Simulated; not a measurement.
# HfS2: band gap under strain

How does strain move the band edges of HfS2 built on the database structure prototype, and do the functionals agree on it? States: +3.2 % biaxial strain in x and y, z held; -3.5 % shear in the xy plane.

Program: an electronic-structure code. PAW datasets, plane waves. The values are computed, spin-unpolarised, and not measurements.

## Step 1: Starting point

The unstrained cell was relaxed with r2SCAN+rVV10; in each strained cell the atoms were relaxed again with r2SCAN+rVV10. Names of k-points are those of the unstrained zone, where strain can split equivalent points. First state: +3.2 % biaxial strain in x and y, z held.

The symmetry is P-3m1 (No. 164, trigonal); conventional cell a = 3.747 Å, c = 5.879 Å, 23.83 Å³ an atom. Near Hf stand 6 S at 2.57 Å; near S stand 3 Hf at 2.57 Å.

Coordinates:

```xyz
3
Lattice="3.7471 0.0000 0.0000 -1.8736 3.2451 0.0000 0.0000 0.0000 5.8787" Properties=species:S:1:pos:R:3 pbc="T T T"
Hf    0.0000    0.0000    0.0000
S     1.8736    1.0817    4.4920
S     0.0000    2.1634    1.3867
```

## Step 2: +3.2 % biaxial strain in x and y, z held: PBE

The input, input.yaml:

```yaml
crystal:
  lattice:
    - [3.7471389374, 0.0, 0.0]
    - [-1.8735694687, 3.2451175113, 0.0]
    - [0.0, 0.0, 5.8787062702]
  atoms:
    - { symbol: Hf, position: [0.0, 0.0, 0.0] }
    - { symbol: S, position: [0.6666666667, 0.3333333333, 0.7641064538] }
    - { symbol: S, position: [0.3333333333, 0.6666666667, 0.2358935462] }
kpoints:
  mp_grid: { grid: [12, 12, 4] }
  band_path:
    path:
      - [0.0, 0.0, 0.0]
      - [0.5, 0.0, 0.0]
      - [0.3333333333, 0.3333333333, 0.0]
      - [0.0, 0.0, 0.5]
      - [0.5, 0.0, 0.5]
      - [0.3333333333, 0.3333333333, 0.5]
      - [0.0, 0.25, 0.25]
      - [-0.098958, 0.046875, 0.0]
      - [0.0, 0.5, 0.5]
    npoints: 1
hamiltonian:
  xc: pbe
scf:
  occupations: { method: fermi_dirac, width: 0.02 }
  n_extra_bands: 4
output:
  forces: true
  stress: true
  eigenvalues: true
```

Started as:

```sh
$ dft run input.yaml --threads 4 --pin off --max-ram 5529MiB --backend cpu --events-out ev --progress --plain --runs-dir out
```

Standard output, cut to the lines that bear on the results:

```text
Warning: RAYON_NUM_THREADS=4 ignored (pool sized by the plan → 4); use --threads N
scf.n_extra_bands = 4 over 19 filled bands (N_el = 38.0): the run solves 23 bands
[...]
Pseudopotentials: kind: paw
Pseudopotential: Hf, paw, valence charge 26, recommended cutoff 420 eV (normal), Hf.paw
Pseudopotential: S, paw, valence charge 6, recommended cutoff 420 eV (normal), S.paw
Functional definition: PBE
[...]
Crystal: 3 atoms, lattice volume = 71.485 Å³
Basis set: ecut = 420 eV, 1411 PW (Γ), exchange–correlation on 54×54×80 points (8 copies of the dense FFT grid, shifted against one another)
Bands: 23, of which v1, the nominal top of the filled ones, is band 19 counted from 1 (18 counted from 0)
Symmetry: 12 space group operations
Space group: P-3m1 (ITA 164), of the structure as read, at distance tolerance 4.2e-5 Å
k-points: 69 of 576
[...]
SCF iter   1: F=—  HF=-17530.139697 eV  |F-HF|=—  |Δ(HF+E_count)|=         —  Δρ=1.61e-3  dr2=1.73e-3  ethr=1.77e-3  ⟨swp⟩=6.0  Hψ=6767  notcnv=0
[...]
SCF iter   7: F=-17530.139325 eV  HF=-17530.139325 eV  |F-HF|=2.31e-8  |Δ(HF+E_count)|=   4.73e-7  Δρ=3.05e-6  dr2=1.13e-8  ethr=2.63e-10  ⟨swp⟩=5.6  Hψ=6724  notcnv=0
[...]
NSCF: frozen V_eff on 9 k-points
SCF converged after 7 iterations
Free energy (F): -17530.139325 eV
[...]
E sigma→0 (E₀):  -17530.139325 eV
Fermi energy:    8.849083 eV
[...]
--- Forces (eV/Å), atoms counted from 1 ---
  atom   1  Hf    -0.00000000     0.00000000     0.00000000
  atom   2  S      0.00000000     0.00000000    -0.09100682
  atom   3  S      0.00000000    -0.00000000     0.09100682
[...]
--- Stress (GPa, compression-positive) ---
       -3.050811      -0.000000      -0.000000
        0.000000      -3.050811       0.000000
        0.000000       0.000000       1.909603
  P = ⅓ Tr σ = -1.3973 GPa (-13.973 kbar)
--- Band table (eV; the first three rows and the last of 69) ---
  k-point 0: bands = ["-54.0695", "-22.7366", "-22.6264", "-22.6264", "-4.7789", "-4.1365", "-4.0343", "-4.0149", "-4.0149", "-4.0116", "-4.0116", "-3.9901", "-2.9747", "3.7593", "5.1888", "5.1888", "7.9083", "7.9083", "8.2159", "10.0058", "10.0058", "10.8501", "13.4417"]
[...]
```

It took 1.5 s on 4 threads of Intel Xeon Platinum 8488C (Sapphire Rapids), shared host; peak memory 0.48 GiB.

PBE gives an indirect gap of 1.23 eV, from (-0.10, 0.05, 0.00) to L; the least direct gap is 1.79 eV.

Near the gap, in eV above the top of the last filled band v; c is the band after it:

```
point    v−1      v     c   c+1
    Γ  -0.32  -0.01  1.78  1.78
    M  -1.83  -1.56  1.29  3.40
    K  -2.07  -1.64  2.18  3.41
    A  -0.43  -0.43  1.74  1.74
    L  -1.36  -0.89  1.23  3.45
    H  -1.72  -1.72  2.40  3.23
```

## Step 3: +3.2 % biaxial strain in x and y, z held: r2SCAN

input.yaml: that of step 2 with these lines changed.

```diff
@@ -24,5 +24,5 @@
 hamiltonian:
-  xc: pbe
+  xc: r2scan
 scf:
-  occupations: { method: fermi_dirac, width: 0.02 }
+  occupations: { method: fixed }
   n_extra_bands: 4
@@ -32 +32,5 @@
   eigenvalues: true
+  write_density: true
+  write_potential: true
+  elf: true
+  volumetric_format: npy
```

Started as:

```sh
$ dft run input.yaml --threads 4 --pin off --max-ram 5529MiB --backend cpu --events-out ev --progress --plain --runs-dir out
```

Standard output:

```text
Warning: RAYON_NUM_THREADS=4 ignored (pool sized by the plan → 4); use --threads N
scf.n_extra_bands = 4 over 19 filled bands (N_el = 38.0): the run solves 23 bands
Engine: dft, x86_64-unknown-linux-gnu
[... 1 set-up line as earlier in the session ...]
Pseudopotential: Hf, paw, valence charge 26, recommended cutoff 500 eV (meta_gga), Hf.paw
Pseudopotential: S, paw, valence charge 6, recommended cutoff 500 eV (meta_gga), S.paw
Functional definition: r2SCAN
  parameter k0 = 0.174
  parameter k1 = 0.065
  parameter a1 = 4.9479
  exchange = r2scan_x(k0 = k0, k1 = k1, a1 = a1)
  correlation = r2scan_c
Crystal: 3 atoms, lattice volume = 71.485 Å³
Basis set: ecut = 500 eV, 1797 PW (Γ), exchange–correlation on 120×120×180 points (64 copies of the dense FFT grid, shifted against one another)
Bands: 23, of which v1, the nominal top of the filled ones, is band 19 counted from 1 (18 counted from 0)
[... 2 set-up lines as earlier in the session ...]
k-points: 69 of 576
Non-local potential: Hf, projectors of the file, l = 0: 3, l = 1: 2, l = 2: 2, l = 3: 3
Non-local potential: S, projectors of the file, l = 0: 2, l = 1: 2, l = 2: 2
PAW form: soft (Blöchl's): semilocal exchange-correlation on the pseudo side does not see the compensation charge
PAW frozen core: Hf, regenerated for the run's functional (the file was generated under x = pbe(κ = 0.804, μ = 0.2195149727645171), c = pbe(β = 0.06672455060314922))
PAW frozen core: S, regenerated for the run's functional (the file was generated under x = pbe(κ = 0.804, μ = 0.2195149727645171), c = pbe(β = 0.06672455060314922))
PAW one-centre angular grid: Hf, 974 points (default); XC on 160 Gauss nodes
PAW one-centre angular grid: S, 302 points (default); XC on 160 Gauss nodes
Initial density: superposition of atomic densities (neutral atoms: chi_scale 0, normalization atom), corrected by the library's trained network
Initial wavefunctions: pseudopotential atomic-orbital guess
Functional: x = r2scan, c = r2scan; τ floored in thin density (d = 2e-4 eV/Å³)
SCF iter   1: F=—  HF=-17550.039179 eV  |F-HF|=—  |Δ(HF+E_count)|=         —  Δρ=6.21e-3  dr2=1.90e-2  dr2_τ=6.21e-2  ethr=1.77e-3  ⟨swp⟩=5.0  Hψ=6084  notcnv=0  defer=127
preconditioner: auto → Resta (q_TF=auto, 2.456 Å⁻¹)  ε∞=4.8  [insulator: Δε(μ)=1.548 eV  Ē_g=12.382 eV  n_scr=22 (ndim 8)  ℏωp=24.1 eV  f_vac=0.100  ε∞_Penn≈4.8]
SCF iter   2: F=—  HF=-17550.051998 eV  |F-HF|=—  |Δ(HF+E_count)|=   1.28e-2  Δρ=3.36e-3  dr2=9.93e-3  dr2_τ=7.89e-4  ethr=4.99e-5  ⟨swp⟩=2.0  Hψ=3595  notcnv=0  defer=131
SCF iter   3: F=—  HF=-17550.051141 eV  |F-HF|=—  |Δ(HF+E_count)|=   8.57e-4  Δρ=2.16e-3  dr2=2.90e-3  dr2_τ=1.96e-4  ethr=2.61e-5  ⟨swp⟩=2.0  Hψ=2719  notcnv=0  defer=135
SCF iter   4: F=—  HF=-17550.051556 eV  |F-HF|=—  |Δ(HF+E_count)|=   4.15e-4  Δρ=9.37e-4  dr2=8.04e-4  dr2_τ=1.99e-5  ethr=7.63e-6  ⟨swp⟩=2.0  Hψ=1731  notcnv=0  defer=135
SCF iter   5: F=—  HF=-17550.051554 eV  |F-HF|=—  |Δ(HF+E_count)|=   2.17e-6  Δρ=1.77e-4  dr2=2.66e-5  dr2_τ=1.64e-6  ethr=2.12e-6  ⟨swp⟩=2.0  Hψ=2087  notcnv=0  defer=135
SCF iter   6: F=—  HF=-17550.051565 eV  |F-HF|=—  |Δ(HF+E_count)|=   1.18e-5  Δρ=4.27e-5  dr2=2.76e-6  dr2_τ=1.81e-7  ethr=7.00e-8  ⟨swp⟩=2.0  Hψ=2883  notcnv=0  defer=1
SCF iter   7: F=—  HF=-17550.051566 eV  |F-HF|=—  |Δ(HF+E_count)|=   1.06e-7  Δρ=1.10e-5  dr2=2.03e-7  dr2_τ=3.88e-9  ethr=7.27e-9  ⟨swp⟩=2.0  Hψ=1882  notcnv=0  defer=1
SCF iter   8: F=-17550.051566 eV  HF=-17550.051566 eV  |F-HF|=1.44e-9  |Δ(HF+E_count)|=   1.76e-8  Δρ=1.72e-6  dr2=3.47e-9  dr2_τ=3.90e-10  ethr=2.63e-10  ⟨swp⟩=10.3  Hψ=11706  notcnv=0
SCF 1 converged in 8 iterations: F = -17550.051566 eV  dr2 = 3.47e-9
NSCF: frozen V_eff on 9 k-points
SCF converged after 8 iterations
Free energy (F): -17550.051566 eV
Harris-Foulkes:  -17550.051566 eV  (|F-HF|=1.44e-9)
Internal energy: -17550.051566 eV  (E = F + TS)
E sigma→0 (E₀):  -17550.051566 eV
Fermi energy:    7.996033 eV
--- Per-component energies (eV) ---
  E_band       = -271.473742
  E_kinetic    = 631.425528
  E_local      = -8313.539298  (includes V_loc(G=0)·N_el)
  E_nonlocal   = -1192.055772
  E_hartree    = 3822.641340
  E_xc         = -465.951381
  E_vxc        = -480.634520  (∫ρ·V_xc dr)
  E_paw        = -8169.441336  (= ΣΔE_a)
  E_vpaw       = 1414.963678  (= ΣTr[D̂ρ^β])
  E_aug_tail   = 0.000001  (compensation charges beyond the density's cutoff)
  E_vtau       = 23.085115  (kinetic-family band-sum trace: ∫τ·v_τ [+ j·A + Jᵃ·Aᵃ] dr)
  E_ewald      = -3863.232634
  E_core_change = 0.101988  (= ΣΔE_core)
  E_smearing   = -0.000000  (= −TS)
  E_closure    = 0.000000  (closes the sum)
  Σ components = -17550.051566   (vs F -17550.051566, Δ=0.00e0)
--- Forces (eV/Å), atoms counted from 1 ---
  atom   1  Hf    -0.00000000    -0.00000000     0.00000000
  atom   2  S     -0.00000000     0.00000000     0.03080878
  atom   3  S      0.00000000    -0.00000000    -0.03080878
  max |Σ_I F_I| component: 3.47e-18 eV/Å
--- Stress (GPa, compression-positive) ---
       -4.232491       0.000000       0.000000
        0.000000      -4.232491       0.000000
        0.000000       0.000000       0.456737
  P = ⅓ Tr σ = -2.6694 GPa (-26.694 kbar)
--- Band table (eV; the first three rows and the last of 69) ---
  k-point 0: bands = ["-56.0710", "-24.0629", "-23.9501", "-23.9501", "-5.5761", "-4.6690", "-4.4991", "-4.4870", "-4.4870", "-4.4820", "-4.4820", "-4.4584", "-3.6585", "3.4336", "4.8241", "4.8241", "7.6385", "7.6385", "7.9826", "10.0881", "10.0881", "11.0213", "13.6821"]
  k-point 1: bands = ["-56.0710", "-24.0630", "-23.9501", "-23.9501", "-5.4907", "-4.6912", "-4.4992", "-4.4870", "-4.4870", "-4.4819", "-4.4819", "-4.4584", "-3.7895", "3.8559", "4.8417", "4.8417", "7.2241", "7.5815", "7.5815", "10.0675", "10.0675", "11.1026", "13.8669"]
  k-point 2: bands = ["-56.0710", "-24.0631", "-23.9501", "-23.9501", "-5.3860", "-4.7281", "-4.4992", "-4.4870", "-4.4870", "-4.4819", "-4.4819", "-4.4584", "-3.9223", "4.4773", "4.8597", "4.8597", "6.3471", "7.5253", "7.5253", "10.0464", "10.0464", "11.1373", "14.0715"]
  k-point 68: bands = ["-56.0662", "-24.0490", "-24.0490", "-24.0315", "-4.5874", "-4.5874", "-4.4952", "-4.4881", "-4.4881", "-4.4786", "-4.4688", "-3.9969", "-3.9969", "4.1257", "4.2170", "4.2170", "5.7922", "6.2119", "6.2119", "10.7518", "11.6057", "11.6057", "14.1447"]
```

Run time: 3.4 s. Hardware: 4 threads of Intel Xeon Platinum 8488C (Sapphire Rapids), shared host; peak memory 0.66 GiB.

The r2SCAN gap is 1.55 eV and indirect ((-0.10, 0.05, 0.00) to L), with 2.11 eV as the least direct one.

Stress along x, y, z: -4.23, -4.23, 0.46 GPa (compression positive).

## Step 4: +3.2 % biaxial strain in x and y, z held: HSE06

input.yaml: that of step 3 with these lines changed.

```diff
@@ -10,3 +10,3 @@
 kpoints:
-  mp_grid: { grid: [12, 12, 4] }
+  mp_grid: { grid: [6, 6, 4] }
   band_path:
@@ -24,3 +24,3 @@
 hamiltonian:
-  xc: r2scan
+  xc: hse06
 scf:
```

Started as:

```sh
$ dft run input.yaml --threads 4 --pin off --max-ram 5529MiB --backend cpu --events-out ev --progress --plain --runs-dir out
```

Standard output, cut to the lines that bear on the results:

```text
Warning: output.stress: scf.convergence.dr2_threshold = 1e-7 eV (the SCF's general default) is looser than the 3e-10 eV advised for a printed stress (1e-10 eV for each atom of the cell: 3). What an SCF threshold leaves in a stress goes as its square root, and in the free energy as the [...]
Warning: output.stress: scf.exx.energy_threshold = 1e-6 eV is looser than the 3e-8 eV advised for a stress under a hybrid functional (1e-8 eV for each atom of the cell: 3). Every SCF of the exchange loop can meet its threshold on dr2 while the loop round them stops early: no threshold on [...]
Warning: RAYON_NUM_THREADS=4 ignored (pool sized by the plan → 4); use --threads N
scf.n_extra_bands = 4 over 19 filled bands (N_el = 38.0): the run solves 23 bands
[...]
[... 3 set-up lines as earlier in the session ...]
Functional definition: HSE06
[...]
davidson cushion auto → on  (no smearing: the cushion is to keep the highest requested band from converging to the state above it; pin scf.eigensolver.cushion to override)
[...]
the search or the solves at the SCF's close seem to have found levels that the self-consistency loop had missed (the run counts 1). By its estimate they hold under 1e-12 electrons; where the run keeps them, the occupations were computed again with them
NSCF: frozen V_eff on 9 k-points
hybrid SCF converged: 3 outer / 16 inner (+3 warm-up), last move |dexx| = 1.65e-9 eV, tail = 1.90e-9 eV
Stability not checked: this state was not tested for a lower state beside it, because the functional holds exact exchange (a hybrid, or Hartree-Fock), whose exchange loop this test does not read (fock_operator; see scf.lower_state_search)
Free energy (F): -17531.820265 eV
Frozen-core exchange: fock
[...]
E sigma→0 (E₀):  -17531.820265 eV
Fermi energy:    7.679990 eV
[...]
--- Forces (eV/Å), atoms counted from 1 ---
  atom   1  Hf     0.00000000    -0.00000000     0.00000000
  atom   2  S     -0.00000000     0.00000000     0.06308156
  atom   3  S      0.00000000    -0.00000000    -0.06308156
[...]
--- Stress (GPa, compression-positive) ---
       -3.991086       0.000000       0.000000
       -0.000000      -3.991086       0.000000
        0.000000       0.000000       0.900138
  P = ⅓ Tr σ = -2.3607 GPa (-23.607 kbar)
--- Band table (eV; the first three rows and the last of 24) ---
[... band rows left out ...]
[...]
```

Run time: 50 s. Hardware: 4 threads of Intel Xeon Platinum 8488C (Sapphire Rapids), shared host; peak memory 1.8 GiB.

Gap with HSE06: 2.09 eV, valence top at (-0.10, 0.05, 0.00), conduction bottom at L. Least direct gap: 2.74 eV.

(Part 1 of 2 ends here.)
